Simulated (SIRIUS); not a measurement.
The system is TiRh.

```
CELL_PARAMETERS angstrom
2.98800 0.00000 0.00000
0.00000 2.98800 0.00000
0.00000 0.00000 3.35000
ATOMIC_POSITIONS crystal
Rh 0.00000 0.00000 0.00000
Ti 0.50000 0.50000 0.50000
```

Base run:

| Item | Value |
| --- | --- |
| Program | SIRIUS 7.10.0 |
| Functional | PBE |
| Potentials or basis | PseudoDojo 0.4.1 PBE standard (scalar relativistic) |
| Cutoff | 1202 eV |
| Density cutoff | 4809 eV |
| k mesh | 8 × 8 × 7 |
| Occupations | fermi-dirac, width 0.05 eV |
| Spin | no spin polarisation |
| Hubbard terms | Rh d U = 6 eV, Ti d U = 6 eV |

Its results: band gap on the k mesh none (metal or under the smearing width); pressure 12.7 GPa.

The run is repeated on the same cell with these changes: hubbard terms from Rh d U = 6 eV, Ti d U = 6 eV to Rh d U = 8 eV, Ti d U = 8 eV. What comes out?

Band gap on the k mesh none (metal or under the smearing width); pressure 17.0 GPa.

Caveats: U without spin polarisation on a metal has little footing; the U is typed as a test and isn't derived for this compound.

Timing: of two timed runs behind this (PBE+U single point; inputs of 2 atoms), the shorter took 2.2 min of wall time and the longer 2.7 min, on one thread of Arm Neoverse V2. The hosts were shared with other jobs, which can slow a run.
